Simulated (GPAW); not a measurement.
# TaP (I4_1md) in GPAW: a series of runs

Aim: see how the results for TaP move with the level of theory and the settings. Levels: PBEsol, PBE. Tasks: band structure, equation of state.

All numbers are computed with GPAW 26.7.0; they aren't measurements. Logs are shortened: lines on timing, memory, paths and dates and some standing lists are left out, and cuts for length are marked. The log counts tension as positive stress, the text compression.

**1. The structure**

The structure is tetragonal, space group I4_1md (No. 109). The conventional cell has a = 3.325 Å, b = 3.325 Å, c = 11.401 Å, α = 90.00°, β = 90.00°, γ = 90.00°. Ta (site symmetry 2mm) is surrounded by 6 P at 2.53 to 2.54 Å. P (site symmetry 2mm) has 6 Ta at 2.53 to 2.54 Å as nearest neighbours.

The cell is a database's computed one.

**2. Band structure, PBEsol**

run.py reads:

```python
from ase import Atoms
from ase.dft.bandgap import bandgap
from ase.io import write
from ase.units import GPa
from gpaw import GPAW, PW, setup_paths

setup_paths.insert(0, '.')

atoms = Atoms(['Ta', 'Ta', 'P', 'P'],
              cell=[[-1.6624996, 1.6624996, 5.70069652],
                    [1.6624996, -1.6624996, 5.70069652],
                    [1.6624996, 1.6624996, -5.70069652]],
              scaled_positions=[[0.74958442, 0.74958442, 0.0],
                                [0.49958442, 0.99958442, 0.5],
                                [0.16641757, 0.16641757, 0.0],
                                [0.91641757, 0.41641757, 0.5]],
              pbc=True)

calc = GPAW(mode=PW(600),
            xc='PBEsol',
            kpts={'size': (7, 7, 7), 'gamma': True},
            occupations={'name': 'fermi-dirac', 'width': 0.05},
            nbands=34,
            convergence={'density': 1e-05, 'energy': 1e-05},
            maxiter=150,
            txt='gpaw.txt')
atoms.calc = calc
energy = atoms.get_potential_energy()
forces = atoms.get_forces()
stress = atoms.get_stress()
calc.write('gs.gpw')
write('result.traj', atoms)
print(f'Energy: {energy:.6f} eV')
print('Forces (eV/A):')
print(forces.round(4))
print('Stress (GPa):', (stress / GPa).round(3))
print('Fermi level:', round(calc.get_fermi_level(), 4), 'eV')
print(f'Gap: {bandgap(calc)[0]:.4f} eV, direct: {bandgap(calc, direct=True)[0]:.4f} eV')

path = atoms.cell.bandpath('GXYSGZS1NPY1Z,XP', npoints=80, eps=1e-4)
bs_calc = calc.fixed_density(kpts=path, symmetry='off', nbands=50,
                             convergence={'bands': 'CBM+6.0', 'eigenstates': 1e-6}, txt='bands.txt')
bs = bs_calc.band_structure()
bs.write('bs.json')
print(f'Gap on the path: {bandgap(bs_calc)[0]:.4f} eV')
```

Potentials or basis: PAW data sets generated in the run's folder for this functional, pw.

The run is started by

```sh
$ gpaw-setup -f PBEsol P Ta
$ OMP_NUM_THREADS=1 python run.py
```

gpaw.txt:

```text
__  _  _
 | _ |_)|_||  |
 |__||  | ||/\| - 26.7.0

Input parameters:
  mode=PW(ecut=600.0),
  convergence={'density': 1e-05, 'energy': 1e-05},
  kpts=MonkhorstPack(size=(7, 7, 7), gamma=True),
  maxiter=150,
  nbands=34,
  occupations=Occupations(name='fermi-dirac', width=0.05),
  xc=XC(name='PBEsol')

Diagonalizing LCAO Hamiltonian
Converting LCAO to pw mode

       Ta

        P  Ta

       P

Atoms  # Å, Bohr magnetons
|   | symbol |         x |         y |        z |    initial magnetic moments |
|---|--------|-----------|-----------|----------|-----------------------------|
| 0 |     Ta |  0.000000 | -0.000000 | 8.546307 | ( 0.0000,  0.0000,  0.0000) |
| 1 |     Ta |  1.662500 | -0.000000 | 5.695958 | ( 0.0000,  0.0000,  0.0000) |
| 2 |      P | -0.000000 |  0.000000 | 1.897392 | ( 0.0000,  0.0000,  0.0000) |
| 3 |      P |  0.000000 |  1.662500 | 4.747740 | ( 0.0000,  0.0000,  0.0000) |

Unit cell  # Å
| periodic |         x |         y |         z |  lengths |     angles |
|----------|-----------|-----------|-----------|----------|------------|
|      yes | -1.662500 |  1.662500 |  5.700697 | 6.166502 | 148.718864 |
|      yes |  1.662500 | -1.662500 |  5.700697 | 6.166502 | 148.718864 |
|      yes |  1.662500 |  1.662500 | -5.700697 | 6.166502 |  44.825289 |

Number of symmetries: 4
Symmetry operations  # r_c * U_cc + t_c -> r_c
|   | kind |            matrix            |
|---|------|------------------------------|
| 0 |  σ   |  1, 1, 1,  0, 0,-1,  0,-1, 0 |
| 1 |  E   |  1, 0, 0,  0, 1, 0,  0, 0, 1 |
| 2 |  C2  |  0, 1, 0,  1, 0, 0, -1,-1,-1 |
| 3 |  σ   |  0, 0,-1,  1, 1, 1, -1, 0, 0 |

BZ-sampling:
  Number of BZ points: 343
  Number of IBZ points: 64

  Monkhorst-Pack size: [7, 7, 7]
  Monkhorst-Pack shift: [0, 0, 0]

K-points  # in reciprocal-cell coordinates
|     |                                coordinates |     weight |
|-----|--------------------------------------------|------------|
|   0 | (  0.00000000,   0.00000000,   0.00000000) | 0.00291545 |
|   1 | (  0.14285714,  -0.14285714,  -0.14285714) | 0.00583090 |
|   2 | (  0.14285714,  -0.14285714,   0.00000000) | 0.01166181 |
|   3 | (  0.14285714,  -0.14285714,   0.14285714) | 0.00583090 |
|   4 | (  0.14285714,   0.00000000,  -0.14285714) | 0.01166181 |
|   5 | (  0.14285714,   0.00000000,   0.00000000) | 0.01166181 |
|   6 | (  0.14285714,   0.14285714,  -0.14285714) | 0.00583090 |
|   7 | (  0.28571429,  -0.28571429,  -0.28571429) | 0.00583090 |
|   8 | (  0.28571429,  -0.28571429,  -0.14285714) | 0.01166181 |
|   9 | (  0.28571429,  -0.28571429,   0.00000000) | 0.01166181 |
| ... |                                            |            |
|  63 | (  0.42857143,   0.42857143,   0.42857143) | 0.02332362 |

Plane wave coefficients: 2131
Cutoff: 600.0 eV

Spin-components: 1 (collinear spins)
Bands:           34
Projectors:      22
Spin-degeneracy: 2
Datatype:        complex128

Parallelization:
  kpt:    1
  domain: 1
  band:   1

Density:
  Valence electrons: 36.0
  Components: 1
  Grid points: [35 35 35]
  Charge: 0.0  # |e|

Potential:
  Grid points: [35 35 35]

species:
  Ta:
    name:    Tantalum
    Z:       73.0
    valence: 13
    core:    60
    charge:  0.0  # [|e|]
    compensation charges:
      type: gauss
      rc: 0.42  # [Å]
      lmax: 2
    cutoffs:
      filter: 2.36  # [Å]
      core: 3.45  # [Å]
    projectors
    | kind |    occ | energy [eV] | rcut [Å] |
    |------|--------|-------------|----------|
    |   5s |  2.000 |     -72.818 |    1.365 |
    |   6s |  2.000 |      -5.457 |    1.365 |
    |   5p |  6.000 |     -39.444 |    1.349 |
    |   6p |  0.000 |      -1.369 |    1.349 |
    |   5d |  3.000 |      -3.632 |    1.307 |
    |    d |        |      23.579 |    1.307 |

    Using partial waves for Ta as LCAO basis

  P:
    name:    Phosphorus
    Z:       15.0
    valence: 5
    core:    10
    charge:  0.0  # [|e|]
    compensation charges:
      type: gauss
      rc: 0.30  # [Å]
      lmax: 2
    cutoffs:
      filter: 1.69  # [Å]
      core: 1.81  # [Å]
    projectors
    | kind |    occ | energy [eV] | rcut [Å] |
    |------|--------|-------------|----------|
    |   3s |  2.000 |     -13.916 |    0.953 |
    |   3p |  3.000 |      -5.479 |    0.953 |
    |    s |        |      13.296 |    0.953 |
    |    p |        |      21.732 |    0.953 |
    |    d |        |       0.000 |    0.953 |

    Using partial waves for P as LCAO basis

Reference energy: -866666.064104  # eV

eigensolver:
  PPCG
  Converge bands: occupied
  niter=2

density mixing:
  MSR1-Mixer
  Pratt-step length: 0.05
  Maximum mixing coefficient: 0.75
  Old densities: 10
  SVD Regularization: 0.005
  Good broyden scale: 1.0
  Trust region scale: 1.0
  Backstep threshold: 4.0
  History deletion threshold: 6.0
  Fourier metric: weight=20.0, sigma=0.015

occupation numbers:
  Fermi-Dirac:
    width: 0.0500  # eV

poisson solver:
  ecut: 4800.0  # eV

xc functional:
  name: PBEsol with 2 nearest neighbor stencil

convergence criteria:
- Maximum integral of absolute [dens]ity change: 1e-05 electrons / valence electron
- Maximum [total energy] change in last 3 cyles: 1e-05 eV / valence electron
- Maximum integral of absolute [eigenst]ate change: 4e-08 eV^2 / valence electron
maximum number of iterations: 150

SCF iterations
|iter     | |      energy | eigst |  dens |
|---------|-|-------------|-------|-------|
|iter:   1| |  -37.196733 | +0.27 |       |
|iter:   2| |  -37.112269 | -2.17 | -1.20 |
|iter:   3| |  -36.746306 | -1.55 | -1.24 |
|iter:   4| |  -36.755587 | -3.41 | -1.79 |
|iter:   5| |  -36.759997 | -3.70 | -2.12 |
|iter:   6| |  -36.759986 | -5.02 | -3.00 |
|iter:   7| |  -36.760001c| -6.44 | -3.82 |
|iter:   8| |  -36.759985c| -6.86 | -3.61 |
|iter:   9| |  -36.759985c| -7.93c| -4.33 |
|iter:  10| |  -36.759985c| -8.17c| -4.92 |
|iter:  11| |  -36.759985c| -8.72c| -5.34c|

Converged in 11 steps
Energy contributions relative to reference atoms: (reference = -866666.064104)

Energy contributions:
  Kinetic:          24.830819
  Coulomb:         -24.781531
  Zero:             -0.556369
  External:          0.000000
  Xc:              -36.249335
  Entropy:          -0.007138
  Spinorbit:         0.000000
  ----------------------------
  Free energy:     -36.763554
  Extrapolated:    -36.759985

dipole moment: (-7.746463, -13.155960, 64.595888)  # |e|*Ang

Fermi level: 11.362
Eigenvalues  # (at kpt = [0.000, 0.000, 0.000])
| band index |      eig [eV] | occ [0-2] |
|------------|---------------|-----------|
|          0 |       -56.471 |     2.000 |
|        ... |               |           |
|         10 |         4.336 |     2.000 |
|         11 |         7.999 |     2.000 |
|         12 |         8.861 |     2.000 |
|         13 |         8.861 |     2.000 |
|         14 |         8.871 |     2.000 |
|         15 |         9.384 |     2.000 |
|         16 |         9.764 |     2.000 |
|         17 |         9.764 |     2.000 |
|         18 |        12.420 |     0.000 |
|         19 |        13.365 |     0.000 |
|         20 |        13.936 |     0.000 |
|         21 |        14.560 |     0.000 |
|         22 |        14.718 |     0.000 |
|         23 |        14.718 |     0.000 |
|         24 |        15.720 |     0.000 |
|         25 |        15.720 |     0.000 |
|        ... |               |           |
|         33 |        23.906 |     0.000 |

No gap
No difference between direct/indirect transitions

Forces  # eV/Ang
|       x |       y |        z |
|---------|---------|----------|
| 0.00000 | 0.00000 | -0.01684 |  # Ta   0
| 0.00000 | 0.00000 | -0.01680 |  # Ta   1
| 0.00000 | 0.00000 |  0.01684 |  # P    2
| 0.00000 | 0.00000 |  0.01685 |  # P    3

Stress tensor  # eV/Ang^3
|        x |        y |        z |
|----------|----------|----------|
| 0.020443 | 0.000000 | 0.000000 |
| 0.000000 | 0.020443 | 0.000000 |
| 0.000000 | 0.000000 | 0.024198 |

# Writing to gs.gpw (mode='')
```

Wall time 11 min (1 thread of Intel Xeon Platinum 8175M at 2.50GHz (Skylake/Cascade Lake), shared host); peak memory 0.54 GiB.

What came out:

```yaml
Free_energy: -36.7636 eV
Pressure: -3.5 GPa
Largest_force: 0.017 eV/Å
Band_gap_along_the_path: none (metal or under the smearing width)
```

Forces on the atoms (eV/Å):
```
Ta   0.000  0.000 -0.017
Ta   0.000  0.000 -0.017
P    0.000  0.000  0.017
P    0.000  0.000  0.017
```

Levels at the corners of the path, in eV from the Fermi level:
```tsv
point	band 14	band 15	band 16	band 17	band 18	band 19	band 20	band 21	band 22	band 23
Γ	-2.50	-2.49	-1.98	-1.60	-1.60	1.06	2.00	2.57	3.20	3.36
X	-5.13	-3.23	-3.23	-0.99	-0.99	3.45	3.45	3.62	3.62	4.29
Y	-5.07	-3.21	-3.21	-1.02	-1.02	3.19	3.19	3.53	3.53	4.28
S	-3.45	-2.54	-2.49	-1.85	-0.13	0.07	1.94	2.50	2.98	3.35
Γ	-2.50	-2.49	-1.98	-1.60	-1.60	1.06	2.00	2.57	3.20	3.36
Z	-3.04	-2.96	-2.96	-0.87	-0.87	1.49	1.49	2.78	2.78	3.67
S1	-3.45	-2.54	-2.49	-1.85	-0.13	0.07	1.94	2.50	2.98	3.35
N	-3.48	-2.51	-2.37	-1.73	-0.27	0.14	1.51	2.54	3.02	3.68
P	-5.06	-3.27	-3.27	-0.99	-0.99	3.46	3.46	3.63	3.63	4.24
Y1	-5.07	-3.21	-3.21	-1.02	-1.02	3.19	3.19	3.53	3.53	4.28
Z	-3.04	-2.96	-2.96	-0.87	-0.87	1.49	1.49	2.78	2.78	3.67
X	-5.13	-3.23	-3.23	-0.99	-0.99	3.45	3.45	3.62	3.62	4.29
P	-5.06	-3.27	-3.27	-0.99	-0.99	3.46	3.46	3.63	3.63	4.24
```

Caveat: the k mesh is coarse (spacing up to 0.38 Å⁻¹), so the values aren't converged; spin-orbit coupling is left out, which moves the levels of the heavy elements; the program warned that so skewed a cell can give wrong results.

**3. Equation of state, PBE**

run.py reads:

```python
from ase import Atoms
from ase.eos import EquationOfState
from ase.io import Trajectory
from ase.units import GPa
from ase.parallel import parprint
from gpaw import GPAW, PW

atoms = Atoms(['Ta', 'Ta', 'P', 'P'],
              cell=[[-1.6624996, 1.6624996, 5.70069652],
                    [1.6624996, -1.6624996, 5.70069652],
                    [1.6624996, 1.6624996, -5.70069652]],
              scaled_positions=[[0.74958442, 0.74958442, 0.0],
                                [0.49958442, 0.99958442, 0.5],
                                [0.16641757, 0.16641757, 0.0],
                                [0.91641757, 0.41641757, 0.5]],
              pbc=True)

traj = Trajectory('eos.traj', 'w')
volumes, energies = [], []
for x in [0.94, 0.96, 0.98, 1.0, 1.02, 1.04, 1.06]:
    a = atoms.copy()
    a.set_cell(atoms.cell * x**(1 / 3), scale_atoms=True)
    calc = GPAW(mode=PW(600),
                xc='PBE',
                kpts={'size': (7, 7, 7), 'gamma': True},
                occupations={'name': 'fermi-dirac', 'width': 0.05},
                nbands=34,
                convergence={'density': 1e-05, 'energy': 1e-05},
                maxiter=150,
                txt=f'eos-{x:.2f}.txt')
    a.calc = calc
    energies.append(a.get_potential_energy(force_consistent=True))
    volumes.append(a.get_volume())
    p = -a.get_stress()[:3].mean() / GPa
    calc.write(f'eos-{x:.2f}.gpw')
    traj.write(a)
    parprint(f'{x:.2f} {volumes[-1]:10.4f} A^3 {energies[-1]:14.6f} eV {p:9.3f} GPa', flush=True)

v0, e0, B = EquationOfState(volumes, energies, eos='birchmurnaghan').fit()
parprint(f'V0 = {v0:.4f} A^3, E0 = {e0:.6f} eV, B0 = {B / GPa:.2f} GPa')
```

Potentials or basis: GPAW PAW data sets (gpaw-data 1.2.1), pw.

The run is started by

```sh
$ OMP_NUM_THREADS=1 mpirun -n 4 gpaw python run.py
```

Run time: 4.1 min. Hardware: 4 MPI ranks of Intel Xeon Platinum 8488C (Sapphire Rapids), shared host; peak memory 0.44 GiB.

It converged, with:

* Equilibrium volume: 15.94 Å³/atom
* Bulk modulus at fixed shape and positions: 206 GPa
* Pressure derivative of the bulk modulus: 4.3

Energy against volume, from the lowest point:
```
volume (Å³/atom)  energy (meV/atom)
          14.811              57.73
          15.126              28.53
          15.441               9.85
          15.756               0.66
          16.071               0.00
          16.386               7.04
          16.702              21.00
```

Caveat: the k mesh is coarse (spacing up to 0.38 Å⁻¹), so the values aren't converged; the cell was scaled at fixed shape and fractional positions, which overstates the stiffness of a crystal with free parameters, most of all of layers and chains; the program warned that so skewed a cell can give wrong results. The run has no spin-orbit coupling, so splittings on Ta are missing.
